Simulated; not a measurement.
# AlBO3: the band gap up the ladder of functionals

The task here is to estimate one member of a computed series from the others.

The runs shown are made with an electronic-structure code. PAW datasets, plane waves. No spin polarisation and no zero-point or thermal motion.

### The cell

The cell was relaxed beforehand with r2SCAN.

The symmetry is R-3c (No. 167, trigonal); conventional cell a = 4.465 Å, c = 13.752 Å, 7.91 Å³ an atom. Near Al stand 6 O at 1.92 Å; near B stand 3 O at 1.38 Å; near O stand 1 B at 1.38 Å and 2 Al at 1.92 Å.

Structure file:

```xyz
10
Lattice="2.2323 1.2888 4.5839 -2.2323 1.2888 4.5839 0.0000 -2.5777 4.5839" Properties=species:S:1:pos:R:3 pbc="T T T"
Al    0.0000    0.0000    6.8758
Al    0.0000    0.0000    0.0000
B     0.0000    0.0000   10.3137
B     0.0000    0.0000    3.4379
O     0.6887    1.3848    5.7298
O     0.8550   -1.2888    5.7298
O     1.5437    0.0960    8.0218
O    -0.6887   -1.3848    8.0218
O    -0.8550    1.2888    8.0218
O    -1.5437   -0.0960    5.7298
```

The first run:

Input file input.yaml:

```yaml
crystal:
  lattice:
    - [2.2323489434, 1.2888472634, 4.5838776907]
    - [-2.2323489434, 1.2888472634, 4.5838776907]
    - [0.0, -2.5776945269, 4.5838776907]
  atoms:
    - { symbol: Al, position: [0.5, 0.5, 0.5] }
    - { symbol: Al, position: [0.0, 0.0, 0.0] }
    - { symbol: B, position: [0.75, 0.75, 0.75] }
    - { symbol: B, position: [0.25, 0.25, 0.25] }
    - { symbol: O, position: [0.75, 0.4414949824, 0.0585050176] }
    - { symbol: O, position: [0.4414949824, 0.0585050176, 0.75] }
    - { symbol: O, position: [0.9414949824, 0.25, 0.5585050176] }
    - { symbol: O, position: [0.25, 0.5585050176, 0.9414949824] }
    - { symbol: O, position: [0.5585050176, 0.9414949824, 0.25] }
    - { symbol: O, position: [0.0585050176, 0.75, 0.4414949824] }
kpoints:
  mp_grid: { grid: [8, 8, 8] }
  band_path:
    path:
      - [[0.0, 0.0, 0.0], [0.5, 0.5, 0.5], [0.7806290871205, 0.2193709128795, 0.5]]
      - [[0.5, -0.2193709128795, 0.2193709128795], [0.5, 1.350553149688e-17, 3.744112420764e-17], [0.0, 0.0, 0.0], [0.3596854564398, -0.3596854564398, 2.279934677232e-35]]
      - [[0.6403145435602, -2.272716639091e-17, 0.3596854564398], [0.5, -1.041254717318e-16, 0.5], [0.0, 0.0, 0.0]]
    npoints: 10
hamiltonian:
  xc: pbe
scf:
  occupations: { method: fermi_dirac, width: 0.02 }
  n_extra_bands: 6
output:
  forces: true
  stress: true
  eigenvalues: true
```

Run with:

```sh
> dft run input.yaml --threads 4 --pin off --max-ram 6451MiB --backend cpu --events-out ev --progress --plain --runs-dir out
```

Steps of the session up to this table: PBE band path; r2SCAN at the same geometry; Single point with HSE06; PBE0 at the same geometry.

One of the session's tables, all rows but one given; the rest of the session is left out.

| level | gap (eV) |
| --- | --- |
| PBE | 5.96 |
| r2SCAN | 6.85 |
| HSE06 | 7.94 |
| PBE0 | ? |

**Question.** Estimate the row for PBE0.

**Answer.** gap (eV): 8.72. In the column «gap (eV)» it is the highest.

Meshes: PBE 8×8×8, r2SCAN 8×8×8, HSE06 4×4×4, PBE0 4×4×4

What this shows: The gap runs from 5.96 eV (PBE) to 8.72 eV (PBE0). PBE reaches 75 % of the HSE06 value, and r2SCAN 86 %. PBE0 lies 0.78 eV above HSE06, which differs from it by screening the long-range exchange.

Caveats from the session: Warnings in the runs' records: stress exchange threshold loose, stress scf threshold loose.

Wall-clock times with 10 atoms in the input: PBE band structure, 8.8 s; r2SCAN single point, 16 s; PBE0 single point, 2.5 min; HSE06 single point, 3.1 min. They ran on 4 threads of Intel Xeon at 2.5 GHz (Skylake/Cascade Lake). The times give a sense of scale, and aren't a controlled comparison. The hosts were shared, so the times are rough. The program was a development build.
